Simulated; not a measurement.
Here is a calculation.

The input input.yaml:

```yaml
crystal:
  lattice:
    - [3.254, 0.0, 0.0]
    - [0.0, 3.254, 0.0]
    - [0.0, 0.0, 3.254]
  atoms:
    - { symbol: Au, position: [0.0, 0.0, 0.0] }
    - { symbol: Ti, position: [0.5, 0.5, 0.5] }
kpoints:
  mp_grid: { grid: [8, 8, 8] }
  band_path:
    path:
      - [0.0, 0.0, 0.0]
      - [0.0, 0.5, 0.0]
      - [0.5, 0.5, 0.0]
      - [0.0, 0.0, 0.0]
      - [0.5, 0.5, 0.5]
      - [0.0, 0.5, 0.0]
    npoints: 10
scf:
  occupations: { method: fermi_dirac, width: 0.05 }
hamiltonian:
  xc: lda
  pseudopotentials: { kind: all_electron, lapw: { basis_error: 0.001 } }
output:
  forces: true
  stress: true
  eigenvalues: true
```

Potentials or basis: all-electron LAPW, scalar-relativistic.

The run is started by

```console
$ dft run input.yaml --threads 1 --pin off --max-ram 3072MiB --backend cpu --events-out ev --progress --plain --runs-dir out
```

Q: Estimate the band gap along the path.

A: None (metal or under the smearing width).

Q: Estimate the pressure.

A: -9.2 GPa.

Levels at the corners of the path, in eV from the Fermi level:
```
point  band 25  band 26  band 27  band 28  band 29  band 30  band 31  band 32
    Γ    -4.37    -4.37     0.24     0.24     1.91     1.91     1.91     6.67
    X    -4.08    -3.87    -2.43    -0.81     0.20     0.20     1.38     2.54
    M    -3.33    -2.11    -0.30    -0.30     0.67     1.90     1.90     2.09
    Γ    -4.37    -4.37     0.24     0.24     1.91     1.91     1.91     6.67
    R    -3.29    -1.93    -1.93    -1.93     2.15     2.15     2.21     7.51
    X    -4.08    -3.87    -2.43    -0.81     0.20     0.20     1.38     2.54
```

Caveat: spin-orbit coupling is left out, which moves the levels of the heavy elements.

Cost: a run of the LDA band structure behind this (2 atoms in its input) took 37 s of wall time on one thread of Intel Xeon at 2.5 GHz (Skylake/Cascade Lake), with a peak memory of 0.34 GiB. The host was shared, so the time is rough. The program was a development build.
